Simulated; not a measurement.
Property card for ZnNi

All numbers below come from an electronic-structure code, DFT PBEsol, scalar-relativistic, plane waves, PAW.

Plane waves to 420 eV, a k mesh through Γ of 16×16×14 on the computed 2-atom cell and Gaussian smearing (0.10 eV); no spin polarisation.

The structure is relaxed at this level of theory with its symmetry kept. Whether it is the stable form of this composition wasn't checked.

```
CELL_PARAMETERS angstrom
2.66851 0.00000 0.00000
0.00000 2.66851 0.00000
0.00000 0.00000 3.22078
ATOMIC_POSITIONS crystal
Zn 0.50000 0.50000 0.50000
Ni 0.00000 0.00000 0.00000
```

| Item | Value |
| --- | --- |
| Space group | P4/mmm (No. 123) |
| Volume per atom | 11.47 Å³ |
| Formation energy from the elements' standard states (uncorrected) | -0.275 eV/atom |
| Kohn–Sham band gap | none (metal) |
| Density of states at the Fermi level | 0.57 states/eV per cell |
| Löwdin character within 0.5 eV of the Fermi level | Ni 3d 59 %, Ni 4s 13 %, Zn 4s 8 %, unprojected 18 % |
| Bulk modulus | 173 GPa |
| Its pressure derivative | 4.9 |
| Bader charges (e) | Zn (1 in the cell) 0.21, Ni (1 in the cell) -0.21 |

A ferromagnetic start lost its moments in a first run, so spin was left out; other magnetic orders weren't tried.

Run times: 11 of the runs behind this took 0.83 to 47 s of wall time each (median 24 s), on 1 to 4 threads of various Arm Neoverse and Intel Xeon processors (where recorded). Some hosts were shared, so the times are rough. The program was a development build.
